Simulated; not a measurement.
Level of theory: DFT PBE, scalar-relativistic, plane waves, PAW. All cells share a 420 eV cutoff and Γ-centred k meshes spaced at most 0.3 Å⁻¹ (0.19 for metals, 2π included).

Temperature and zero-point effects are left out. The comparison covers the computed candidates alone. The k mesh leaves about 4 meV/atom of noise in metals. No run is spin-polarised.

(1) Order these relaxed structures of TiGe₂ by energy, lowest first, with the energy over the lowest of them.
A. Space group Fddd (No. 70), orthorhombic, a = 5.071 Å, b = 8.661 Å, c = 8.828 Å. Ti has 4 Ge at 2.64 Å, 6 Ge at 2.87–2.93 Å and 4 Ti at 3.34 Å; Ge is coordinated by 2 Ti at 2.64 Å, 2 Ge at 2.66 Å, 3 Ti at 2.87–2.93 Å, 3 Ge at 2.90–2.92 Å and 4 Ge at 3.34 Å.
B. Space group Fm-3m (No. 225), cubic, a = 6.182 Å. Ti is coordinated by 8 Ge at 2.68 Å; Ge has 4 Ti at 2.68 Å and 6 Ge at 3.09 Å.
C. Space group I4/mmm (No. 139), tetragonal, a = 3.376 Å, c = 8.640 Å. Ti has 10 Ge at 2.77–2.92 Å and 4 Ti at 3.38 Å; Ge has 5 Ti at 2.77–2.92 Å, 5 Ge at 2.80–2.83 Å and 4 Ge at 3.38 Å.
D. Space group Immm (No. 71), orthorhombic, a = 3.729 Å, b = 5.075 Å, c = 6.138 Å. Ti is coordinated by 4 Ge at 2.62 Å and 4 Ge at 2.82 Å; Ge is coordinated by 1 Ge at 2.46 Å, 2 Ti at 2.62 Å, 2 Ti at 2.82 Å and 4 Ge at 3.21 Å.

Answers

(1) A (0 meV/atom), C (164 meV/atom), D (445 meV/atom), B (492 meV/atom).

Cost: 7 of the runs behind this (PBE cell relaxation; inputs of 2 to 6 atoms) took 32 s to 9.4 min of wall time each (median 95 s), on one thread of various AMD EPYC, Arm Neoverse and Intel Xeon processors (where recorded). Launch command of the longest: `dft run input.yaml --threads 1 --pin off --max-ram 2560MiB --backend cpu --events-out ev --progress --plain --runs-dir out`. Some hosts were shared, and the program was a development build.
